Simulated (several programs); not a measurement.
# Many methods on one cell: CaS (Fm-3m)

Measured values to be reproduced:
- volume: 23.09 Å³ an atom (from the lattice constants; cubic cell edge; a printed reference work on rock salt and fluorite crystal structures)

A 2-atom cell of CaS started from a crystallographic database, relaxed with r2SCAN in the unnamed code, was computed with several methods. Space group Fm-3m (No. 225), cubic; conventional cell a = 5.696 Å, 23.10 Å³ an atom. Around Ca lie 6 S at 2.85 Å; around S lie 6 Ca at 2.85 Å. Spin-unpolarised throughout.

```yaml
crystal:
  lattice:
    - [0.00000, 2.84794, 2.84794]
    - [2.84794, 0.00000, 2.84794]
    - [2.84794, 2.84794, 0.00000]
  atoms:
    - { symbol: Ca, position: [0.00000, 0.00000, 0.00000] }
    - { symbol: S, position: [0.50000, 0.50000, 0.50000] }
```

Gaps and times are for a single point on this cell; volume and bulk modulus come from each method's own relaxation or energy curve at fixed shape. Times are rough, from shared hosts (Arm Neoverse V1; Arm Neoverse V2; NVIDIA H100 80GB HBM3), and each method has its own mesh and cell size. A dagger marks a closed or tiny gap in a crystal that DFT finds insulating: a failure of the method or a wrong SCF state. PM6 (MOPAC), PM7 (MOPAC), GFN1-xTB (tblite), GFN2-xTB (tblite) treat a cluster of cells at its zone centre, which samples few k points: where these miss a band edge, the gap comes out too large for that reason alone. Gaps from k meshes are read at a limited set of points (mesh, symmetry points, PBE's band edges), so each method's own least gap may be somewhat smaller. xTB and the PM methods were fitted mostly to molecules, and can miss a solid's gap by electronvolts. Minimal bases can be far off for gaps. Times of the plane-wave ladder aren't listed, since it ran on unlike processors and cards. GLLB-SC's gap includes the derivative discontinuity. G0W0 is at finite bands, cutoff and mesh. d marks a direct gap, i an indirect one (no mark: not told apart), a dash a value that wasn't computed or didn't pass its checks.

| method | kind | gap (eV) | own volume (Å³/atom) | bulk modulus (GPa) | atoms computed | processor time |
| --- | --- | --- | --- | --- | --- | --- |
| PBEsol | semilocal | – | 22.34 | – | 2 | – |
| light PBE (260 eV and a coarse mesh) | light plane-wave | 2.38 i | – | – | 2 | 0.5 s |
| PBE | semilocal | 2.36 i | 23.30 | 57 | 2 | – |
| LDA | semilocal | 2.15 i | 21.54 | – | 2 | – |
| r2SCAN | semilocal | 2.80 i | 23.10 | 61 | 2 | – |
| PM7 (MOPAC) | semi-empirical | 1.91 | – | – | cluster | – |
| GFN1-xTB (tblite) | tight binding | 0.00† | – | – | cluster | – |
| PBE/SZV (CP2K) | small basis | 1.26 d | – | – | 2 | – |
| GFN2-xTB (tblite) | tight binding | 0.66† | 24.24 | 27 | cluster | – |
| PM6 (MOPAC) | semi-empirical | 6.04 | – | – | cluster | – |
| GLLB-SC (GPAW) | model potential | 4.70 | – | – | 2 | – |
| PBE/DZVP (CP2K) | small basis | 2.42 i | 23.60 | 57 | 2 | – |
| PBE/single zeta (GPAW) | small basis | 2.85 i | – | – | 2 | – |
| G0W0@LDA (140 eV screening cutoff) | many-body | 4.01 | – | – | 2 | – |
| G0W0@r2SCAN (180 eV screening cutoff) | many-body | 4.43 | – | – | 2 | – |
| G0W0@PBE (260 eV screening cutoff) | many-body | 4.22 | – | – | 2 | – |
| PBE0 | hybrid | 4.11 i | – | – | 2 | – |
| HSE06 | hybrid | 3.41 i | 23.13 | – | 2 | – |
| DDH-PBE0 | hybrid | 3.75 i | – | – | 2 | – |
| G0W0@HSE06 (180 eV screening cutoff) | many-body | 4.60 | – | – | 2 | – |
| r2SCANh | hybrid | 3.43 i | – | – | 2 | – |
| G0W0@PBE0 (180 eV screening cutoff) | many-body | 4.81 | – | – | 2 | – |
| r2SCAN0 | hybrid | 4.38 i | – | – | 2 | – |

Against HSE06 (3.41 eV) and with closed or daggered gaps left aside, the nearest gap at the points sampled is that of r2SCANh (+0.02 eV) and the farthest that of PM6 (MOPAC) (+2.63 eV). HSE06 is only a yardstick of convenience, and nearness to it can be luck.

Volumes against r2SCAN's: PBEsol -3.3 %, PBE +0.9 %, LDA -6.8 %, GFN2-xTB (tblite) +4.9 %, PBE/DZVP (CP2K) +2.2 %, HSE06 +0.1 %.

Comparison with experiment:
- Volume, measured 23.09 Å³ an atom: PBEsol -3.2 %, PBE +0.9 %, LDA -6.7 %, r2SCAN +0.1 %, GFN2-xTB (tblite) +5.0 %, PBE/DZVP (CP2K) +2.2 %, HSE06 +0.2 %.
The calculations are for a static lattice; samples hold vibrations, temperature and, in optical gaps, excitons. A measured value is shown where most reports agree with it, and only for the quantities listed.
